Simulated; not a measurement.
# MoSe2: relaxation of cell and atoms with PBEsol

Aim: the relaxation of cell and atoms of MoSe2 with PBEsol.

All numbers are computed with an electronic-structure code; they aren't measurements. Logs are shortened: lines on timing, memory, paths and dates and some standing lists are left out, and cuts for length are marked.

## (1) The slab as given

The cell holds a slab with vacuum, 12 atoms: a = 3.321 Å, b = 3.321 Å, c = 36.044 Å, α = 90.00°, β = 90.00°, γ = 120.00°.

## (2) Relaxation of cell and atoms, PBEsol

Input file input.yaml:

```yaml
crystal:
  lattice:
    - [3.3211509288, 0.0, 0.0]
    - [-1.6605754644, 2.8762010742, 0.0]
    - [0.0, 0.0, 36.0444960177]
  atoms:
    - { symbol: Mo, position: [0.3333333333, 0.6666666667, 0.09443561] }
    - { symbol: Mo, position: [0.3333333333, 0.6666666667, 0.71745769] }
    - { symbol: Mo, position: [0.6666666667, 0.3333333333, 0.28254231] }
    - { symbol: Mo, position: [0.6666666667, 0.3333333333, 0.90556439] }
    - { symbol: Se, position: [0.6666666667, 0.3333333333, 0.04853547] }
    - { symbol: Se, position: [0.6666666667, 0.3333333333, 0.67161691] }
    - { symbol: Se, position: [0.3333333333, 0.6666666667, 0.2366364] }
    - { symbol: Se, position: [0.3333333333, 0.6666666667, 0.85966561] }
    - { symbol: Se, position: [0.6666666667, 0.3333333333, 0.14033439] }
    - { symbol: Se, position: [0.6666666667, 0.3333333333, 0.7633636] }
    - { symbol: Se, position: [0.3333333333, 0.6666666667, 0.32838309] }
    - { symbol: Se, position: [0.3333333333, 0.6666666667, 0.95146453] }
hamiltonian:
  xc: pbesol
  pseudopotentials: { kind: paw }
kpoints:
  mp_grid: { grid: [9, 9, 1] }
scf:
  occupations: { method: fermi_dirac, width: 0.05 }
output:
  forces: true
  stress: true
  eigenvalues: true
  write_density: true
  write_potential: true
  elf: true
  volumetric_format: npy
relax:
  f_tol: 0.01
  max_steps: 40
  cell: { stress_tol: 0.05 }
```

Potentials or basis: built-in PAW.

Started as:

```bash
dft run input.yaml --threads 4 --pin off --max-ram 11264MiB --backend cpu --events-out ev --progress --plain --runs-dir out
```

Standard output:

```text
Warning: RAYON_NUM_THREADS=4 ignored (pool sized by the plan → 4); use --threads N
Engine: dft, x86_64-unknown-linux-gnu
Pseudopotentials: kind: paw
Pseudopotential: Mo, paw, valence charge 14, recommended cutoff 420 eV (normal), Mo.paw
Pseudopotential: Se, paw, valence charge 16, recommended cutoff 420 eV (normal), Se.paw
Functional definition: PBEsol
  exchange = pbesol_x
  correlation = pbesol_c
Crystal: 12 atoms, lattice volume = 344.308 Å³
Basis set: ecut = 420 eV, 6841 PW (Γ), exchange–correlation on 48×48×486 points (8 copies of the dense FFT grid, shifted against one another)
Bands: 111, of which v1, the nominal top of the filled ones, is band 92 counted from 1 (91 counted from 0)
Symmetry: 12 space group operations
Space group: P-3m1 (ITA 164), of the structure as read, at distance tolerance 7.0e-5 Å
k-points: 12 of 81
Non-local potential: Mo, projectors of the file, l = 0: 3, l = 1: 2, l = 2: 2, l = 3: 1
Non-local potential: Se, projectors of the file, l = 0: 2, l = 1: 2, l = 2: 3, l = 3: 1
PAW form: soft (Blöchl's): semilocal exchange-correlation on the pseudo side does not see the compensation charge
PAW frozen core: Mo, regenerated for the run's functional, and the local potential with it (the file was generated under x = pbe(κ = 0.804, μ = 0.2195149727645171), c = pbe(β = 0.06672455060314922))
PAW frozen core: Se, regenerated for the run's functional, and the local potential with it (the file was generated under x = pbe(κ = 0.804, μ = 0.2195149727645171), c = pbe(β = 0.06672455060314922))
PAW one-centre angular grid: Mo, 590 points (default); XC on 64 Gauss nodes
PAW one-centre angular grid: Se, 590 points (default); XC on 64 Gauss nodes
Initial density: superposition of atomic densities (neutral atoms: chi_scale 0, normalization atom), corrected by the library's trained network
Initial wavefunctions: pseudopotential atomic-orbital guess
Functional: x = pbesol(κ = 0.804, μ = 0.12345679012345678), c = pbesol(β = 0.046)
SCF iter   1: F=—  HF=-62992.010389 eV  |F-HF|=—  |Δ(HF+E_count)|=         —  Δρ=4.74e-3  dr2=1.31e-1  ethr=1.77e-3  ⟨swp⟩=6.6  Hψ=4828  notcnv=0  defer=8
preconditioner: auto → Resta (q_TF=auto, 2.458 Å⁻¹)  ε∞=5.2  [insulator: Δε(μ)=1.054 eV  Ē_g=8.242 eV  σ=0.050 eV  W_gap=1.00  n_scr=106 (ndim 8)  ℏωp=17.0 eV  f_vac=0.296  D(μ)=0.00/eV (n_scr^D=0)  ε∞_Penn≈5.2  vacuum switching on, ρ_ref=4.9e-3 e/Å³]
[... 131 lines left out ...]
  E_vpaw       = 1159.513084  (= ΣTr[D̂ρ^β])
  E_aug_tail   = -0.004666  (compensation charges beyond the density's cutoff)
  E_ewald      = 49313.895527
  E_core_change = 8.904801  (= ΣΔE_core)
  E_smearing   = -0.000002  (= −TS)
  E_closure    = 0.000000  (closes the sum)
  Σ components = -62992.114418   (vs F -62992.114418, Δ=0.00e0)
--- Forces (eV/Å), atoms counted from 1 ---
  atom   1  Mo     0.00000000    -0.00000000    -0.00039416
  atom   2  Mo     0.00000000    -0.00000000    -0.00041171
  atom   3  Mo     0.00000000     0.00000000     0.00041171
  atom   4  Mo     0.00000000     0.00000000     0.00039416
  atom   5  Se    -0.00000000     0.00000000    -0.00264464
  atom   6  Se    -0.00000000     0.00000000    -0.00190028
  atom   7  Se     0.00000000    -0.00000000    -0.00161487
  atom   8  Se     0.00000000    -0.00000000    -0.00160351
  atom   9  Se     0.00000000     0.00000000     0.00160351
  atom  10  Se     0.00000000     0.00000000     0.00161487
  atom  11  Se    -0.00000000    -0.00000000     0.00190028
  atom  12  Se     0.00000000    -0.00000000     0.00264464
  max |Σ_I F_I| component: 4.63e-18 eV/Å
--- Stress (GPa, compression-positive) ---
       -0.013011       0.000000      -0.000000
        0.000000      -0.013011      -0.000000
       -0.000000      -0.000000       0.014702
  P = ⅓ Tr σ = -0.0038 GPa (-0.038 kbar)
--- Band table (eV; the first three rows and the last of 12) ---
  k-point 0: bands = ["-53.2335", "-53.2335", "-53.2311", "-53.2311", "-39.9623", "-39.9623", "-39.9623", "-39.9623", "-39.9617", "-39.9617", "-39.9617", "-39.9617", "-39.9572", "-39.9572", "-39.9572", "-39.9572", "-39.9422", "-39.9422", "-39.9422", "-39.9422", "-39.9250", "-39.9250", "-39.9250", "-39.9250", "-39.9239", "-39.9239", "-39.9238", "-39.9238", "-39.9197", "-39.9197", "-39.9197", "-39.9197", "-39.9105", "-39.9104", "-39.9082", "-39.9081", "-39.9047", "-39.9047", "-39.9000", "-39.9000", "-39.9000", "-39.9000", "-39.8831", "-39.8831", "-27.4413", "-27.4412", "-27.4392", "-27.4392", "-27.2233", "-27.2233", "-27.2233", "-27.2233", "-27.2208", "-27.2208", "-27.2208", "-27.2208", "-7.0348", "-6.9763", "-6.8979", "-6.8356", "-6.0358", "-5.9304", "-5.8164", "-5.7384", "1.4297", "1.6597", "1.9775", "2.2559", "4.6455", "5.1383", "5.3024", "5.3024", "5.3061", "5.3061", "5.3102", "5.3102", "5.3124", "5.3124", "5.7663", "6.3179", "6.3179", "6.3284", "6.3284", "6.3403", "6.3403", "6.3480", "6.3480", "6.4052", "6.8350", "7.3109", "7.5800", "7.7165", "10.4010", "10.4010", "10.4146", "10.4146", "10.4361", "10.4361", "10.4508", "10.4508", "10.6205", "10.6205", "10.6709", "10.6709", "10.7204", "10.7204", "10.7519", "10.7519", "12.2526", "12.5369", "13.1709"]
  k-point 1: bands = ["-53.2304", "-53.2304", "-53.2281", "-53.2281", "-39.9622", "-39.9622", "-39.9618", "-39.9618", "-39.9617", "-39.9617", "-39.9612", "-39.9612", "-39.9572", "-39.9572", "-39.9566", "-39.9566", "-39.9421", "-39.9421", "-39.9416", "-39.9416", "-39.9251", "-39.9251", "-39.9250", "-39.9250", "-39.9242", "-39.9240", "-39.9240", "-39.9238", "-39.9199", "-39.9199", "-39.9198", "-39.9198", "-39.9102", "-39.9101", "-39.9079", "-39.9078", "-39.9044", "-39.9044", "-39.9002", "-39.9002", "-39.9001", "-39.9001", "-39.8829", "-39.8829", "-27.4337", "-27.4337", "-27.4316", "-27.4316", "-27.2577", "-27.2577", "-27.2552", "-27.2552", "-27.2311", "-27.2311", "-27.2286", "-27.2286", "-6.8583", "-6.8008", "-6.7234", "-6.6616", "-5.9326", "-5.8313", "-5.7226", "-5.6488", "1.6411", "1.8662", "2.1816", "2.4630", "4.4232", "4.8205", "4.8598", "4.8713", "4.8795", "4.8873", "5.2590", "5.4748", "5.4809", "5.4879", "5.4923", "5.5179", "6.0379", "6.0509", "6.0655", "6.0752", "6.3274", "6.3672", "6.4835", "6.7703", "6.8714", "7.2845", "7.4199", "7.4838", "9.9620", "9.9855", "9.9969", "10.0116", "10.0120", "10.1130", "10.1557", "10.1913", "10.3343", "10.3816", "10.4468", "10.5025", "10.6396", "10.6810", "10.7131", "10.7297", "12.5410", "12.8775", "13.9802"]
  k-point 2: bands = ["-53.2226", "-53.2226", "-53.2203", "-53.2203", "-39.9622", "-39.9622", "-39.9617", "-39.9617", "-39.9603", "-39.9603", "-39.9598", "-39.9598", "-39.9571", "-39.9571", "-39.9552", "-39.9552", "-39.9421", "-39.9421", "-39.9402", "-39.9402", "-39.9253", "-39.9253", "-39.9253", "-39.9252", "-39.9248", "-39.9247", "-39.9241", "-39.9240", "-39.9203", "-39.9203", "-39.9200", "-39.9200", "-39.9095", "-39.9095", "-39.9072", "-39.9071", "-39.9037", "-39.9037", "-39.9006", "-39.9006", "-39.9003", "-39.9002", "-39.8822", "-39.8822", "-27.4145", "-27.4145", "-27.4124", "-27.4124", "-27.3439", "-27.3439", "-27.3414", "-27.3414", "-27.2507", "-27.2507", "-27.2482", "-27.2482", "-6.3698", "-6.3165", "-6.2436", "-6.1844", "-5.6478", "-5.5587", "-5.4663", "-5.4049", "2.1437", "2.3409", "2.6263", "2.8927", "3.8442", "3.8824", "3.9009", "3.9906", "3.9967", "4.1963", "4.3916", "4.4881", "5.4635", "5.4796", "5.4989", "5.5128", "5.9257", "5.9406", "5.9558", "5.9569", "5.9674", "6.0726", "6.2759", "6.5140", "6.6627", "6.7702", "6.8005", "6.8045", "9.1233", "9.2701", "9.4676", "9.6767", "9.8189", "9.8304", "9.8749", "9.9456", "9.9985", "10.0501", "10.2328", "10.3692", "11.0420", "11.1114", "11.1854", "11.2346", "13.2031", "13.5136", "14.7008"]
  k-point 11: bands = ["-53.2039", "-53.2039", "-53.2015", "-53.2015", "-39.9600", "-39.9600", "-39.9593", "-39.9593", "-39.9588", "-39.9588", "-39.9587", "-39.9587", "-39.9546", "-39.9546", "-39.9542", "-39.9542", "-39.9395", "-39.9395", "-39.9392", "-39.9392", "-39.9268", "-39.9267", "-39.9259", "-39.9259", "-39.9252", "-39.9250", "-39.9244", "-39.9244", "-39.9212", "-39.9212", "-39.9205", "-39.9205", "-39.9080", "-39.9080", "-39.9054", "-39.9054", "-39.9021", "-39.9021", "-39.9015", "-39.9015", "-39.9008", "-39.9008", "-39.8805", "-39.8805", "-27.4415", "-27.4415", "-27.4390", "-27.4390", "-27.4047", "-27.4047", "-27.4022", "-27.4022", "-27.3682", "-27.3682", "-27.3661", "-27.3661", "-4.7675", "-4.7675", "-4.7572", "-4.7572", "-4.7053", "-4.7053", "-4.6921", "-4.6921", "2.1754", "2.2184", "2.2736", "2.3161", "2.7397", "2.7397", "2.7732", "2.7732", "3.2325", "3.3057", "3.3871", "3.4434", "3.8470", "3.8470", "3.9909", "3.9909", "4.3436", "4.3436", "4.5220", "4.5220", "5.2796", "5.2796", "5.3547", "5.3547", "7.3644", "7.4102", "7.4702", "7.5173", "9.0313", "9.0313", "9.0346", "9.0346", "9.5921", "9.8302", "10.1334", "10.3808", "10.5967", "10.5967", "10.6412", "10.6412", "11.9069", "11.9069", "11.9884", "11.9884", "13.4440", "13.8499", "14.3691"]
--- Relaxed structure (6 steps of the walk, 5 accepted, 1 SCFs on fresh bases) ---
  F+E_penalty+E_count = -62992.11441802 eV   max|allowed force component| = 2.645e-3 eV/Å   (the final SCF, on the basis selected at the relaxed cell)
  cell:  # Å, volume = 326.3823 Å³
    - [3.2691980248174293, 4.867196588711152e-33, -1.5896882817419772e-17]
    - [-1.6345990124087146, 2.8312085394938036, 7.948441408709884e-18]
    - [-1.7252908455072703e-16, 9.392723136940478e-32, 35.26253478414853]
  atoms:
    - { symbol: Mo, position: [0.3333333333333333, 0.6666666666666666, 0.09309460067532216] }
    - { symbol: Mo, position: [0.3333333333333333, 0.6666666666666666, 0.7209912151953857] }
    - { symbol: Mo, position: [0.6666666666666666, 0.3333333333333333, 0.27900878480461455] }
    - { symbol: Mo, position: [0.6666666666666666, 0.3333333333333333, 0.9069053993246778] }
    - { symbol: Se, position: [0.6666666666666666, 0.3333333333333333, 0.04589764744851358] }
    - { symbol: Se, position: [0.6666666666666666, 0.3333333333333333, 0.6738588755563278] }
    - { symbol: Se, position: [0.3333333333333333, 0.6666666666666666, 0.23180039840506989] }
    - { symbol: Se, position: [0.3333333333333333, 0.6666666666666666, 0.8597080900644294] }
    - { symbol: Se, position: [0.6666666666666666, 0.3333333333333333, 0.1402919099355707] }
    - { symbol: Se, position: [0.6666666666666666, 0.3333333333333333, 0.7681996015949301] }
    - { symbol: Se, position: [0.3333333333333333, 0.6666666666666666, 0.32614112444367227] }
    - { symbol: Se, position: [0.3333333333333333, 0.6666666666666666, 0.9541023525514866] }
```

Wall time 2 min (4 threads of Intel Xeon at 2.70GHz, shared host); peak memory 1.3 GiB.

What came out:

| Quantity | Value |
| --- | --- |
| Free energy | -62992.1144 eV |
| Relaxed volume | 27.20 Å³/atom |
| Relaxed cell | a = 3.269 Å, b = 3.269 Å, c = 35.263 Å, α = 90.00°, β = 90.00°, γ = 120.00° |
| Space group after relaxing (to 0.05 Å) | P-3m1 (No. 164) |
| Energy gained by relaxing | 8.9 meV/atom |
| Ionic steps | 6 |
| Band gap on the k mesh | 1.10 eV, indirect (least direct gap 1.51 eV) |

Forces in eV/Å, atoms in the order of the input:
```
Mo   0.000  0.000  0.000
Mo   0.000  0.000  0.000
Mo   0.000  0.000  0.000
Mo   0.000  0.000  0.000
Se   0.000  0.000 -0.003
Se   0.000  0.000 -0.002
Se   0.000  0.000 -0.002
Se   0.000  0.000 -0.002
Se   0.000  0.000  0.002
Se   0.000  0.000  0.002
Se   0.000  0.000  0.002
Se   0.000  0.000  0.003
```

The path:
```csv
step,energy change (eV),largest force (eV/Å),volume (Å³)
1,0.0000,0.1422,344.31
2,-0.1013,0.0794,330.71
3,-0.1076,0.0234,326.18
4,-0.1079,0.0064,326.15
5,-0.1080,0.0026,326.38
6,-0.1063,0.0026,326.38
```

Final structure:
```xyz
12
Lattice="3.2692 0.0000 0.0000 -1.6346 2.8312 0.0000 0.0000 0.0000 35.2625" Properties=species:S:1:pos:R:3 pbc="T T T"
Mo    0.0000    1.8875    3.2828
Mo    0.0000    1.8875   25.4240
Mo    1.6346    0.9437    9.8386
Mo    1.6346    0.9437   31.9798
Se    1.6346    0.9437    1.6185
Se    1.6346    0.9437   23.7620
Se    0.0000    1.8875    8.1739
Se    0.0000    1.8875   30.3155
Se    1.6346    0.9437    4.9470
Se    1.6346    0.9437   27.0887
Se    0.0000    1.8875   11.5006
Se    0.0000    1.8875   33.6441
```

Caveat: odd divisions of the mesh miss points on the zone boundary, where band edges often lie, so the gap on the mesh can be too wide; the plane-wave basis is chosen anew once the cell has moved, so the energies of steps on either side of that aren't comparable; the PAW data sets come from PBE, with cores solved anew for the run's functional, which leaves a small shift of forces and pressure.
